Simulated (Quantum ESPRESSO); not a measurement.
Runs of Quantum ESPRESSO 7.5 on TlBr. It takes space group Pm-3m (No. 221, cubic). The conventional cell has a = 3.980 Å, b = 3.980 Å, c = 3.980 Å, α = 90.00°, β = 90.00°, γ = 90.00°. Tl (site symmetry m-3m) has 8 Br at 3.45 Å as nearest neighbours. Br (site symmetry m-3m) has 8 Tl at 3.45 Å as nearest neighbours. 

```tsv
level	potentials or basis	form of the LDA correlation	pressure (GPa)
BLYP	PseudoDojo 0.4.1 SR PBE standard	-	3.6
PBEsol	PseudoDojo 0.4.1 SR PBEsol standard	-	-1.2
AM05	PseudoDojo 0.4.1 SR PBE standard	-	(b)
LDA	PseudoDojo 0.4.1 SR LDA standard	PW92	(a)
WC	PseudoDojo 0.4.1 SR PBE standard	-	-1.3
```

Alike in all rows: task dielectric tensor; no spin polarisation; cell as given; k mesh 6 × 6 × 6, shifted; cutoff (eV) 844; smearing fermi-dirac 0.05 eV.

Q: Fill in the values left out.

A: (a) -2.8; (b) -0.2.

Caveats: the potentials were made for another functional, which shifts forces and pressure (some runs); the cell is more than 3 GPa from zero pressure, which shifts response properties (some runs).

Runs at the PBE level aren't shown here.

Cost: 5 timed runs behind this (inputs of 2 atoms) took 2.5 to 2.7 min of wall time each (median 2.5 min), on one thread of Intel Xeon at 2.5 GHz (Skylake/Cascade Lake). The hosts were shared with other jobs, which can slow a run.
